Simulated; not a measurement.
Two runs on TlI

The cell is COD entry 9008795, as deposited and not checked against the literature; nothing was relaxed. The listed cell was then made from it by scaling, straining or moving an atom.

First run: DFT, PBE, all-electron LAPW, scalar-relativistic.

Command: `dft run input.yaml --threads 1 --pin off --max-ram 2048MiB --backend cpu --events-out ev --progress --plain --runs-dir out` The run took 12 s on 1 thread of AMD EPYC 7R43 64-Core Processor (Zen 3), on a shared host, peak memory 0.41 GiB.

```yaml
crystal:
  lattice:
    - [4.198, -0.031485, 0.0]
    - [-0.031485, 4.198, 0.0]
    - [0.0, 0.0, 4.198]
  atoms:
    - { symbol: Tl, position: [0.0, 0.0, 0.0] }
    - { symbol: I, position: [0.5, 0.5, 0.5] }
kpoints:
  mp_grid: { grid: [6, 6, 6] }
scf:
  occupations: { method: fermi_dirac, width: 0.03 }
hamiltonian:
  xc: pbe
  pseudopotentials: { kind: all_electron, lapw: { basis_error: 0.0005 } }
output:
  forces: true
  stress: true
  eigenvalues: true
```

Result: converged; pressure 1.22 GPa; gap on the k mesh 1.57 eV; 8 SCF iterations.

No spin–orbit coupling, which matters for the heavy atoms here.

The input is then changed:

```diff
@@ -8,7 +8,8 @@
     - { symbol: I, position: [0.5, 0.5, 0.5] }
 kpoints:
-  mp_grid: { grid: [6, 6, 6] }
+  mp_grid: { grid: [3, 3, 3] }
 scf:
   occupations: { method: fermi_dirac, width: 0.03 }
+  lower_state_search: light
 hamiltonian:
   xc: pbe
@@ -18,3 +19,5 @@
   stress: true
   eigenvalues: true
+basis:
+  xc_grid: 2
```

Q: What does the second run give?

A: It converged; energy at zero smearing +13.0 meV/atom from the first run; pressure 1.19 GPa; gap on the k mesh 3.09 eV (the mesh can miss the band edges); 8 SCF iterations.
